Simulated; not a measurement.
The following input was run with an electronic-structure code.

```yaml
crystal:
  lattice:
    - [3.7097095956, -3.2567634043, 0.0]
    - [3.7097095956, 3.2567634043, 0.0]
    - [0.0, 0.0, 8.9276564899]
  atoms:
    - { symbol: Al, position: [0.3192361191, 0.3192361191, 0.0] }
    - { symbol: Al, position: [0.6807638809, 0.6807638809, 0.5] }
    - { symbol: Al, position: [0.6807638809, 0.6807638809, 0.0] }
    - { symbol: Al, position: [0.3192361191, 0.3192361191, 0.5] }
    - { symbol: Al, position: [0.8576793045, 0.1423206955, 0.0988294379] }
    - { symbol: Al, position: [0.1423206955, 0.8576793045, 0.5988294379] }
    - { symbol: Al, position: [0.8576793045, 0.1423206955, 0.4011705621] }
    - { symbol: Al, position: [0.1423206955, 0.8576793045, 0.9011705621] }
    - { symbol: Al, position: [0.0215603942, 0.6181141125, 0.25] }
    - { symbol: Al, position: [0.9784396058, 0.3818858875, 0.75] }
    - { symbol: Al, position: [0.3818858875, 0.9784396058, 0.25] }
    - { symbol: Al, position: [0.6181141125, 0.0215603942, 0.75] }
    - { symbol: Ru, position: [0.5356695508, 0.4643304492, 0.25] }
    - { symbol: Ru, position: [0.4643304492, 0.5356695508, 0.75] }
basis:
  ecutwfc: 420
kpoints:
  mp_grid: { grid: [8, 8, 4] }
hamiltonian:
  xc: pbe
scf:
  occupations: { method: gaussian, width: 0.1 }
output:
  forces: true
  stress: true
  eigenvalues: true
relax:
  adjacent_minimum: "off"
  f_tol: 0.01
  max_steps: 30
  cell: { stress_tol: 0.1, fix: [volume] }
```

Run as
```bash
dft run input.yaml --threads 4 --pin off --max-ram 10240MiB --backend cpu --events-out ev --progress --plain --runs-dir out
```

Theory: DFT PBE, scalar-relativistic, plane waves, PAW.

From the run's log, abridged:

```
Pseudopotentials: kind: paw
Pseudopotential: Al, paw, valence charge 3, recommended cutoff 420 eV (normal)
Pseudopotential: Ru, paw, valence charge 16, recommended cutoff 420 eV (normal)
Functional definition: PBE
Crystal: 14 atoms, lattice volume = 215.722 Å³
Basis set: ecut = 420 eV, 4207 PW (Γ), exchange–correlation on 72×72×120 points (8 copies of the dense FFT grid, shifted against one another)
Bands: 48, of which v1, the nominal top of the filled ones, is band 34 counted from 1 (33 counted from 0)
Symmetry: 8 space group operations
Space group: Cmcm (ITA 63), of the structure as read, at distance tolerance 6.0e-5 Å
k-points: 63 of 256
Initial density: superposition of atomic densities (neutral atoms: chi_scale 0, normalization atom), corrected by the library's trained network
Initial wavefunctions: pseudopotential atomic-orbital guess
Functional: x = pbe(κ = 0.804, μ = 0.21951497), c = pbe(β = 0.06672455)
SCF iter   1: F=—  HF=-18211.810681 eV  |F-HF|=—  |Δ(HF+E_count)|=         —  Δρ=5.70e-3  dr2=1.28e-1  ethr=1.77e-3  ⟨swp⟩=7.1  Hψ=13337  notcnv=0  defer=7
SCF iter   2: F=—  HF=-18211.797196 eV  |F-HF|=—  |Δ(HF+E_count)|=   1.35e-2  Δρ=2.77e-3  dr2=3.49e-2  ethr=1.88e-4  ⟨swp⟩=1.0  Hψ=3528  notcnv=0  defer=7
SCF iter   3: F=—  HF=-18211.791943 eV  |F-HF|=—  |Δ(HF+E_count)|=   5.25e-3  Δρ=4.29e-4  dr2=6.98e-4  ethr=5.13e-5  ⟨swp⟩=2.1  Hψ=3441  notcnv=0  defer=7
SCF iter   4: F=—  HF=-18211.791748 eV  |F-HF|=—  |Δ(HF+E_count)|=   1.95e-4  Δρ=1.26e-4  dr2=6.47e-5  ethr=1.03e-6  ⟨swp⟩=2.0  Hψ=4269  notcnv=0  defer=7
SCF iter   5: F=—  HF=-18211.791692 eV  |F-HF|=—  |Δ(HF+E_count)|=   5.63e-5  Δρ=2.94e-5  dr2=2.51e-6  ethr=9.51e-8  ⟨swp⟩=2.3  Hψ=4618  notcnv=0  defer=7
SCF iter   6: F=-18211.791691 eV  HF=-18211.791691 eV  |F-HF|=1.46e-8  |Δ(HF+E_count)|=   3.91e-7  Δρ=4.45e-6  dr2=3.96e-8  ethr=1.47e-10  ⟨swp⟩=9.1  Hψ=15177  notcnv=0
SCF 1 converged in 6 iterations: F = -18211.791691 eV  dr2 = 3.96e-8
relax step   1: F+E_penalty+E_count = -18211.79169136 eV  Δ(F+E_penalty+E_count) = +0.000e0 eV  max|allowed force component| = 6.242e-2 eV/Å  Δτ_max = 0.0000 Å  P = +3.764 GPa  Ω = 215.722 Å³  fix = [volume]  reactions: volume +3.764 GPa (6 SCF iters, dr2 threshold 1.00e-7 eV, accepted)
Initial density: handed on by an earlier stage of this run
Initial wavefunctions: those handed on with the density
SCF iter   1: F=—  HF=-18211.795002 eV  |F-HF|=—  |Δ(HF+E_count)|=         —  Δρ=9.34e-4  dr2=2.41e-3  ethr=3.42e-6  ⟨swp⟩=2.0  Hψ=14575  notcnv=0
SCF iter   2: F=—  HF=-18211.794590 eV  |F-HF|=—  |Δ(HF+E_count)|=   4.12e-4  Δρ=5.22e-4  dr2=7.47e-4  ethr=3.42e-6  ⟨swp⟩=1.0  Hψ=3024  notcnv=0
SCF iter   3: F=—  HF=-18211.794395 eV  |F-HF|=—  |Δ(HF+E_count)|=   1.94e-4  Δρ=8.21e-5  dr2=2.86e-5  ethr=1.10e-6  ⟨swp⟩=2.2  Hψ=4990  notcnv=0
SCF iter   4: F=—  HF=-18211.794296 eV  |F-HF|=—  |Δ(HF+E_count)|=   9.93e-5  Δρ=1.80e-5  dr2=5.77e-7  ethr=4.20e-8  ⟨swp⟩=2.3  Hψ=4406  notcnv=0
SCF iter   5: F=-18211.794296 eV  HF=-18211.794296 eV  |F-HF|=4.02e-8  |Δ(HF+E_count)|=   7.01e-8  Δρ=4.44e-6  dr2=5.84e-8  ethr=8.48e-10  ⟨swp⟩=2.2  Hψ=5068  notcnv=0
SCF iter   6: F=-18211.794296 eV  HF=-18211.794296 eV  |F-HF|=7.42e-10  |Δ(HF+E_count)|=   7.83e-9  Δρ=8.48e-7  dr2=2.05e-9  ethr=8.60e-11  ⟨swp⟩=3.3  Hψ=9543  notcnv=0
SCF 2 converged in 6 iterations: F = -18211.794296 eV  dr2 = 2.05e-9
relax step   2: F+E_penalty+E_count = -18211.79429583 eV  Δ(F+E_penalty+E_count) = -2.604e-3 eV  max|allowed force component| = 1.695e-2 eV/Å  Δτ_max = 0.0146 Å  P = +3.606 GPa  Ω = 215.722 Å³  energy of the carried Pulay correction = +6.144e-17 eV  fix = [volume]  reactions: volume +3.606 GPa (6 SCF iters, dr2 threshold 2.43e-7 eV, accepted)
SCF iter   1: F=—  HF=-18211.794663 eV  |F-HF|=—  |Δ(HF+E_count)|=         —  Δρ=1.24e-4  dr2=9.76e-5  ethr=1.23e-7  ⟨swp⟩=2.1  Hψ=14085  notcnv=0
SCF iter   2: F=—  HF=-18211.794550 eV  |F-HF|=—  |Δ(HF+E_count)|=   1.14e-4  Δρ=7.00e-5  dr2=3.29e-5  ethr=1.23e-7  ⟨swp⟩=1.0  Hψ=3027  notcnv=0
SCF iter   3: F=—  HF=-18211.794551 eV  |F-HF|=—  |Δ(HF+E_count)|=   1.72e-6  Δρ=1.09e-5  dr2=9.34e-7  ethr=4.83e-8  ⟨swp⟩=2.6  Hψ=4457  notcnv=0
SCF iter   4: F=-18211.794551 eV  HF=-18211.794551 eV  |F-HF|=9.96e-9  |Δ(HF+E_count)|=   2.75e-7  Δρ=2.85e-6  dr2=1.82e-8  ethr=1.37e-9  ⟨swp⟩=2.0  Hψ=4401  notcnv=0
SCF iter   5: F=-18211.794551 eV  HF=-18211.794551 eV  |F-HF|=1.19e-9  |Δ(HF+E_count)|=   4.42e-9  Δρ=7.61e-7  dr2=1.57e-9  ethr=2.67e-11  ⟨swp⟩=2.2  Hψ=4927  notcnv=0
SCF iter   6: F=-18211.794551 eV  HF=-18211.794551 eV  |F-HF|=7.28e-11  |Δ(HF+E_count)|=  2.69e-10  Δρ=1.46e-7  dr2=1.01e-10  ethr=2.31e-12  ⟨swp⟩=2.4  Hψ=8806  notcnv=0
SCF 3 converged in 6 iterations: F = -18211.794551 eV  dr2 = 1.01e-10
relax step   3: F+E_penalty+E_count = -18211.79455119 eV  Δ(F+E_penalty+E_count) = -2.554e-4 eV  max|allowed force component| = 5.079e-3 eV/Å  Δτ_max = 0.0018 Å  P = +3.623 GPa  Ω = 215.722 Å³  energy of the carried Pulay correction = +6.144e-17 eV  fix = [volume]  reactions: volume +3.623 GPa (6 SCF iters, dr2 threshold 4.48e-8 eV, accepted)
Initial wavefunctions: pseudopotential atomic-orbital guess (no wavefunctions were taken with the density)
SCF iter   1: F=—  HF=-18211.794649 eV  |F-HF|=—  |Δ(HF+E_count)|=         —  Δρ=5.40e-6  dr2=4.74e-8  ethr=5.79e-7  ⟨swp⟩=3.0  Hψ=19825  notcnv=0
SCF iter   2: F=—  HF=-18211.794558 eV  |F-HF|=—  |Δ(HF+E_count)|=   9.16e-5  Δρ=2.48e-6  dr2=9.64e-9  ethr=6.97e-11  ⟨swp⟩=3.1  Hψ=6794  notcnv=0
SCF iter   3: F=—  HF=-18211.794558 eV  |F-HF|=—  |Δ(HF+E_count)|=   2.20e-9  Δρ=1.64e-6  dr2=3.77e-9  ethr=1.42e-11  ⟨swp⟩=1.0  Hψ=3025  notcnv=0
SCF iter   4: F=-18211.794558 eV  HF=-18211.794558 eV  |F-HF|=1.82e-11  |Δ(HF+E_count)|=   2.26e-9  Δρ=2.43e-7  dr2=1.13e-10  ethr=5.54e-12  ⟨swp⟩=2.3  Hψ=4812  notcnv=0
SCF iter   5: F=-18211.794558 eV  HF=-18211.794558 eV  |F-HF|=1.46e-11  |Δ(HF+E_count)|=  1.82e-11  Δρ=8.81e-8  dr2=2.39e-11  ethr=1.00e-12  ⟨swp⟩=1.0  Hψ=3024  notcnv=0
SCF iter   6: F=-18211.794558 eV  HF=-18211.794558 eV  |F-HF|=3.64e-12  |Δ(HF+E_count)|=  3.64e-12  Δρ=4.54e-8  dr2=5.81e-12  ethr=1.00e-12  ⟨swp⟩=1.0  Hψ=3024  notcnv=0
SCF iter   7: F=-18211.794558 eV  HF=-18211.794558 eV  |F-HF|=0.00e0  |Δ(HF+E_count)|=    0.00e0  Δρ=2.05e-8  dr2=1.10e-12  ethr=1.00e-12  ⟨swp⟩=1.0  Hψ=3024  notcnv=0
SCF iter   8: F=-18211.794558 eV  HF=-18211.794558 eV  |F-HF|=3.64e-12  |Δ(HF+E_count)|=  3.64e-12  Δρ=4.50e-9  dr2=4.92e-14  ethr=1.00e-12  ⟨swp⟩=2.2  Hψ=6881  notcnv=0
SCF 4 converged in 8 iterations: F = -18211.794558 eV  dr2 = 4.92e-14
SCF converged after 8 iterations
Free energy (F): -18211.794558 eV
Harris-Foulkes:  -18211.794558 eV  (|F-HF|=3.64e-12)
Internal energy: -18211.774628 eV  (E = F + TS)
E sigma→0 (E₀):  -18211.784593 eV
Entropy (-TS):   -0.019929 eV (-1.424 meV/atom)
Fermi energy:    10.422118 eV
--- Per-component energies (eV) ---
  E_band       = -319.610964
  E_kinetic    = 1320.764924
  E_local      = -5374.409192  (includes V_loc(G=0)·N_el)
  E_nonlocal   = 811.096447
  E_hartree    = 2124.488375
  E_xc         = -865.185923
  E_vxc        = -835.614504  (∫ρ·V_xc dr)
  E_paw        = -12532.383396  (= ΣΔE_a)
  E_vpaw       = -490.425001  (= ΣTr[D̂ρ^β])
  E_aug_tail   = -0.000376  (compensation charges beyond the density's cutoff)
  E_ewald      = -3696.145486
  E_smearing   = -0.019929  (= −TS)
--- Forces (eV/Å), atoms counted from 1 ---
  atom   1  Al     0.00254809     0.00000000     0.00000000
  atom   2  Al    -0.00254809     0.00000000     0.00000000
  atom   3  Al    -0.00254809     0.00000000     0.00000000
  atom   4  Al     0.00254809     0.00000000     0.00000000
  atom   5  Al     0.00000000     0.00507945    -0.00309433
  atom   6  Al     0.00000000    -0.00507945    -0.00309433
  atom   7  Al     0.00000000     0.00507945     0.00309433
  atom   8  Al     0.00000000    -0.00507945     0.00309433
  atom   9  Al    -0.00007601    -0.00091980     0.00000000
  atom  10  Al     0.00007601     0.00091980     0.00000000
  atom  11  Al     0.00007601    -0.00091980     0.00000000
  atom  12  Al    -0.00007601     0.00091980     0.00000000
  atom  13  Ru     0.00000000     0.00031484     0.00000000
  atom  14  Ru     0.00000000    -0.00031484     0.00000000
--- Stress (GPa, compression-positive) ---
        3.619180       0.000000       0.000000
        0.000000       3.621412       0.000000
        0.000000       0.000000       3.627297
  P = ⅓ Tr σ = 3.6226 GPa (36.226 kbar)
--- Band table (eV; the first three rows and the last of 63) ---
  k-point 0: bands = ["-62.2111", "-62.2110", "-32.2871", "-32.2870", "-32.2821", "-32.2818", "-32.2637", "-32.2618", "-0.7832", "1.0081", "1.1682", "4.4002", "4.4255", "5.0758", "5.4807", "5.5628", "5.6554", "5.6958", "6.1296", "6.5126", "6.6227", "6.6982", "6.7839", "6.8301", "7.1665", "7.3175", "7.3753", "7.5970", "7.6779", "8.3576", "8.4076", "8.9752", "9.3509", "9.5929", "10.3033", "11.2437", "11.4362", "11.7262", "11.8075", "11.8497", "12.2251", "12.8684", "13.1023", "13.1737", "13.1913", "13.5959", "13.9337", "14.3166"]
  k-point 1: bands = ["-62.2111", "-62.2110", "-32.2871", "-32.2870", "-32.2820", "-32.2818", "-32.2634", "-32.2621", "-0.6634", "0.2794", "2.0925", "4.2274", "4.4856", "5.0035", "5.2274", "5.3842", "5.5353", "5.5956", "5.8958", "6.0581", "6.7854", "6.8080", "6.9473", "7.0372", "7.2342", "7.3488", "7.4582", "7.7698", "7.9095", "8.6448", "8.7407", "9.0454", "9.3732", "9.6511", "10.4380", "11.3657", "11.4157", "11.4351", "11.6656", "11.6737", "11.7564", "12.0657", "12.2135", "13.0310", "13.3242", "13.6597", "14.0622", "14.6278"]
  k-point 2: bands = ["-62.2110", "-62.2110", "-32.2871", "-32.2871", "-32.2819", "-32.2819", "-32.2627", "-32.2627", "-0.3065", "-0.3065", "3.2326", "3.2326", "4.7236", "4.7236", "5.2783", "5.2783", "5.4548", "5.4548", "5.8444", "5.8444", "6.8907", "6.8907", "6.9121", "6.9121", "7.3049", "7.3049", "7.8234", "7.8234", "8.3579", "8.3579", "9.4291", "9.4291", "9.4522", "9.4522", "11.0642", "11.0642", "11.0813", "11.0813", "11.5652", "11.5652", "11.7404", "11.7404", "11.9991", "11.9991", "13.1460", "13.1460", "14.9326", "14.9326"]
  k-point 62: bands = ["-62.2110", "-62.2110", "-32.2877", "-32.2877", "-32.2827", "-32.2827", "-32.2627", "-32.2627", "2.1135", "2.1135", "2.3039", "2.3039", "3.0555", "3.0555", "3.3757", "3.3757", "5.2378", "5.2378", "5.4426", "5.4426", "5.9696", "5.9696", "6.5551", "6.5551", "7.3860", "7.3860", "8.3556", "8.3556", "8.5360", "8.5360", "8.8440", "8.8440", "9.5221", "9.5221", "12.8936", "12.8936", "13.2455", "13.2455", "13.6415", "13.6415", "13.6631", "13.6631", "14.0552", "14.0552", "14.1119", "14.1119", "14.2519", "14.2519"]
--- Relaxed structure (3 steps of the walk, 3 accepted, 1 SCFs on fresh bases) ---
  F+E_penalty+E_count = -18211.79455758 eV   max|allowed force component| = 5.079e-3 eV/Å   (the final SCF, on the basis selected at the relaxed cell)
  cell:  # Å, volume = 215.7216 Å³
    - [3.71674478, -3.25571882, 0.0]
    - [3.71674478, 3.25571882, 0.0]
    - [0.0, 0.0, 8.91361686]
  atoms:
    - { symbol: Al, position: [0.31879483, 0.31879483, 0.0] }
    - { symbol: Al, position: [0.68120516, 0.68120516, 0.49999999] }
    - { symbol: Al, position: [0.68120516, 0.68120516, 0.0] }
    - { symbol: Al, position: [0.31879483, 0.31879483, 0.49999999] }
    - { symbol: Al, position: [0.85708319, 0.14291680, 0.09821648] }
    - { symbol: Al, position: [0.14291680, 0.85708319, 0.59821648] }
    - { symbol: Al, position: [0.85708319, 0.14291680, 0.40178351] }
    - { symbol: Al, position: [0.14291680, 0.85708319, 0.90178351] }
    - { symbol: Al, position: [0.01992112, 0.62035736, 0.24999999] }
    - { symbol: Al, position: [0.98007887, 0.37964263, 0.74999999] }
    - { symbol: Al, position: [0.37964263, 0.98007887, 0.24999999] }
    - { symbol: Al, position: [0.62035736, 0.01992112, 0.74999999] }
    - { symbol: Ru, position: [0.53418407, 0.46581592, 0.24999999] }
    - { symbol: Ru, position: [0.46581592, 0.53418407, 0.74999999] }
```

The relaxation met its thresholds.

It took 90 s on 4 threads of Intel(R) Xeon(R) Processor @ 2.50GHz (Skylake/Cascade Lake), with other jobs on the host, peak memory 0.96 GiB.